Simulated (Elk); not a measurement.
# Cu2O (Cuprite) under changes of volume

One of the cells (12.885 Å³/atom); the others are scaled copies at fixed shape and fractional positions:

```
Cu O
1.0
     4.26000    0.00000    0.00000
     0.00000    4.26000    0.00000
     0.00000    0.00000    4.26000
Cu O
4 2
Cartesian
  3.1950 1.0650 3.1950
  3.1950 3.1950 1.0650
  1.0650 3.1950 3.1950
  1.0650 1.0650 1.0650
  2.1300 2.1300 2.1300
  0.0000 0.0000 0.0000
```

| Item | Value |
| --- | --- |
| Program | Elk 11.2.3 (patched build) |
| Functional | PBE |
| Potentials or basis | APW+lo converged |
| rgkmax | 10 |
| k mesh | 4 × 4 × 4 |
| Occupations | fermi-dirac, width 0.05 eV |
| Spin | no spin polarisation |

| volume (Å³/atom) | energy over the lowest point (meV/atom) | gap on the mesh (eV) |
| --- | --- | --- |
| 12.112 | ? | ? |
| 12.369 | 23.07 | 0.63 |
| 12.627 | 10.92 | 0.58 |
| 12.885 | 3.39 | 0.54 |
| 13.142 | 0.00 | 0.49 |
| 13.400 | 0.28 | 0.45 |
| 13.658 | 3.85 | 0.42 |

**Question.** What does the run at 12.112 Å³/atom give?

**Answer.** Energy over the lowest point 40.34 meV/atom; gap on the mesh 0.69 eV.

Worked out: A Birch-Murnaghan fit of order 3 (a polynomial in V^(-2/3)) to the other rows has its minimum at 13.25 Å³/atom with B0 = V·E''(V) = 112 GPa and B' = 4.8. It gives 40.33 meV/atom at 12.112 Å³/atom, against the run's 40.34. A straight line through the other rows of the gap, of slope -2.15 eV per unit of ln V (its deformation potential), extrapolates to 0.67 eV, against the run's 0.69.

Energies are extrapolated to zero smearing.

Caveats: some core charge leaks from the spheres.

Timing: 7 timed runs behind this (PBE equation of state; inputs of 6 atoms) took 2.2 to 2.8 min of wall time each (median 2.7 min), on 8 threads of Intel Xeon 6975P-C (Granite Rapids). The hosts were shared, so the times are rough.
